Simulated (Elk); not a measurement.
Files that Elk wrote for SmGa2, in atomic units. All numbers below come from DFT, PBE, all-electron APW+lo, Dirac cores, scalar-relativistic bands in Elk 11.2.3 with local patches.

```xyz
3
Lattice="4.2350 0.0000 0.0000 -2.1175 3.6676 0.0000 0.0000 0.0000 4.1830" Properties=species:S:1:pos:R:3 pbc="T T T"
Sm    0.0000    0.0000    0.0000
Ga    0.0000    2.4451    2.0915
Ga    2.1175    1.2225    2.0915
```

The cell comes from COD entry 1523109, which wasn't checked; take it as a given geometry.

Sampling and basis: a Γ-centred 8×8×7 k mesh, Fermi–Dirac smearing of 0.0544 eV, R·Kmax = 8 on the mean sphere radius, lmax = 10, spin-polarised from start moments Sm1 up, ending with a cell moment of 5.98 μB; no run of a second program bears this one out, and levels, gaps and moments can depend on Elk's basis and start.

Semilocal functionals without a Hubbard term describe localised f shells poorly; where the shell is localised, the real material differs.

EVALCORE.OUT

```
Species :    1 (Sm), atom :    1
 n =  1, l =  0, k =  1 :   -1713.353897    
 n =  2, l =  0, k =  1 :   -279.4963884    
 n =  2, l =  1, k =  1 :   -264.8799971    
 n =  2, l =  1, k =  2 :   -242.7251397    
 n =  3, l =  0, k =  1 :   -60.92248397    
 n =  3, l =  1, k =  1 :   -54.63743834    
 n =  3, l =  1, k =  2 :   -50.15138376    
 n =  3, l =  2, k =  2 :   -39.26044144    
 n =  3, l =  2, k =  3 :   -38.28631596    
 n =  4, l =  0, k =  1 :   -11.77215764    
 n =  4, l =  1, k =  1 :   -9.361943784    
 n =  4, l =  1, k =  2 :   -8.375348090    
 n =  4, l =  2, k =  2 :   -4.410340968    
 n =  4, l =  2, k =  3 :   -4.233738224    
Species :    2 (Ga), atom :    1
 n =  1, l =  0, k =  1 :   -375.3746573    
 n =  2, l =  0, k =  1 :   -45.91243160    
 n =  2, l =  1, k =  1 :   -40.58868183    
 n =  2, l =  1, k =  2 :   -39.57245864    
 n =  3, l =  0, k =  1 :   -4.982021077    
 n =  3, l =  1, k =  1 :   -3.261704618    
 n =  3, l =  1, k =  2 :   -3.128402545    
Species :    2 (Ga), atom :    2
 n =  1, l =  0, k =  1 :   -375.3746573    
 n =  2, l =  0, k =  1 :   -45.91243160    
 n =  2, l =  1, k =  1 :   -40.58868183    
 n =  2, l =  1, k =  2 :   -39.57245864    
 n =  3, l =  0, k =  1 :   -4.982021077    
 n =  3, l =  1, k =  1 :   -3.261704618    
 n =  3, l =  1, k =  2 :   -3.128402545
```

LINENGY.OUT

```
Species : 1 (Sm), atom : 1
 APW functions :
  l = 0, energy derivative = 0 :   0.1500000000    
  l = 1, energy derivative = 0 :   0.1500000000    
  l = 2, energy derivative = 0 :   0.1500000000    
  l = 3, energy derivative = 0 :   0.1500000000    
  l = 4, energy derivative = 0 :   0.1500000000    
  l = 5, energy derivative = 0 :   0.1500000000    
  l = 6, energy derivative = 0 :   0.1500000000    
  l = 7, energy derivative = 0 :   0.1500000000    
  l = 8, energy derivative = 0 :   0.1500000000    
  l = 9, energy derivative = 0 :   0.1500000000    
  l = 10, energy derivative = 0 :   0.1500000000    
 local-orbital functions :
  l.o. = 1, l = 0, energy derivative = 0 :   0.1500000000    
  l.o. = 1, l = 0, energy derivative = 1 :   0.1500000000    
  l.o. = 2, l = 1, energy derivative = 0 :   0.1500000000    
  l.o. = 2, l = 1, energy derivative = 1 :   0.1500000000    
  l.o. = 3, l = 2, energy derivative = 0 :   0.1500000000    
  l.o. = 3, l = 2, energy derivative = 1 :   0.1500000000    
  l.o. = 4, l = 3, energy derivative = 0 :   0.1500000000    
  l.o. = 4, l = 3, energy derivative = 1 :   0.1500000000    
  l.o. = 5, l = 3, energy derivative = 0 :   0.1500000000    
  l.o. = 5, l = 3, energy derivative = 0 :   0.3539782610    
  l.o. = 6, l = 0, energy derivative = 0 :   0.1500000000    
  l.o. = 6, l = 0, energy derivative = 0 :   -1.114484286    
  l.o. = 7, l = 1, energy derivative = 0 :   0.1500000000    
  l.o. = 7, l = 1, energy derivative = 0 :  -0.3265491463    
  l.o. = 8, l = 3, energy derivative = 0 :   0.1500000000    
  l.o. = 8, l = 3, energy derivative = 1 :   0.1500000000    
  l.o. = 8, l = 3, energy derivative = 2 :   0.1500000000    
Species : 2 (Ga), atom : 1
 APW functions :
  l = 0, energy derivative = 0 :   0.1500000000    
  l = 1, energy derivative = 0 :   0.1500000000    
  l = 2, energy derivative = 0 :   0.1500000000    
  l = 3, energy derivative = 0 :   0.1500000000    
  l = 4, energy derivative = 0 :   0.1500000000    
  l = 5, energy derivative = 0 :   0.1500000000    
  l = 6, energy derivative = 0 :   0.1500000000    
  l = 7, energy derivative = 0 :   0.1500000000    
  l = 8, energy derivative = 0 :   0.1500000000    
  l = 9, energy derivative = 0 :   0.1500000000    
  l = 10, energy derivative = 0 :   0.1500000000    
 local-orbital functions :
  l.o. = 1, l = 0, energy derivative = 0 :   0.1500000000    
  l.o. = 1, l = 0, energy derivative = 1 :   0.1500000000    
  l.o. = 2, l = 1, energy derivative = 0 :   0.1500000000    
  l.o. = 2, l = 1, energy derivative = 1 :   0.1500000000    
  l.o. = 3, l = 2, energy derivative = 0 :   0.1500000000    
  l.o. = 3, l = 2, energy derivative = 1 :   0.1500000000    
  l.o. = 4, l = 2, energy derivative = 0 :   0.1500000000    
  l.o. = 4, l = 2, energy derivative = 0 :  -0.2380956564    
  l.o. = 5, l = 2, energy derivative = 0 :   0.1500000000    
  l.o. = 5, l = 2, energy derivative = 1 :   0.1500000000    
  l.o. = 5, l = 2, energy derivative = 2 :   0.1500000000    
Species : 2 (Ga), atom : 2
 APW functions :
  l = 0, energy derivative = 0 :   0.1500000000    
  l = 1, energy derivative = 0 :   0.1500000000    
  l = 2, energy derivative = 0 :   0.1500000000    
  l = 3, energy derivative = 0 :   0.1500000000    
  l = 4, energy derivative = 0 :   0.1500000000    
  l = 5, energy derivative = 0 :   0.1500000000    
  l = 6, energy derivative = 0 :   0.1500000000    
  l = 7, energy derivative = 0 :   0.1500000000    
  l = 8, energy derivative = 0 :   0.1500000000    
  l = 9, energy derivative = 0 :   0.1500000000    
  l = 10, energy derivative = 0 :   0.1500000000    
 local-orbital functions :
  l.o. = 1, l = 0, energy derivative = 0 :   0.1500000000    
  l.o. = 1, l = 0, energy derivative = 1 :   0.1500000000    
  l.o. = 2, l = 1, energy derivative = 0 :   0.1500000000    
  l.o. = 2, l = 1, energy derivative = 1 :   0.1500000000    
  l.o. = 3, l = 2, energy derivative = 0 :   0.1500000000    
  l.o. = 3, l = 2, energy derivative = 1 :   0.1500000000    
  l.o. = 4, l = 2, energy derivative = 0 :   0.1500000000    
  l.o. = 4, l = 2, energy derivative = 0 :  -0.2380956564    
  l.o. = 5, l = 2, energy derivative = 0 :   0.1500000000    
  l.o. = 5, l = 2, energy derivative = 1 :   0.1500000000    
  l.o. = 5, l = 2, energy derivative = 2 :   0.1500000000
```

LSJ.OUT

```
Expectation values are computed only over the muffin-tin
Species : 1 (Sm)
 atom : 1
  L :   0.3139505015E-17  0.8172405763E-18 -0.9090683698E-15
  S :    0.000000000       0.000000000       2.786430509    
  J :   0.3139505015E-17  0.8172405763E-18   2.786430509    
Species : 2 (Ga)
 atom : 1
  L :   0.6860526085E-20 -0.3908646874E-20  0.5759824041E-18
  S :    0.000000000       0.000000000     -0.3559329207E-02
  J :   0.6860526085E-20 -0.3908646874E-20 -0.3559329207E-02
 atom : 2
  L :   0.6860526085E-20 -0.3908646874E-20  0.5556536134E-18
  S :    0.000000000       0.000000000     -0.3559329207E-02
  J :   0.6860526085E-20 -0.3908646874E-20 -0.3559329207E-02
```

(1) The reference level, the Fermi level, lies at 0.28288 Ha. How far below it, in eV, is the 3p3/2 level of the first atom?

## Answers

(1) 1372.4 eV.

Time and hardware: the Elk run behind this (3 atoms in its input) took 6.3 min of wall time on one thread (processor not recorded).
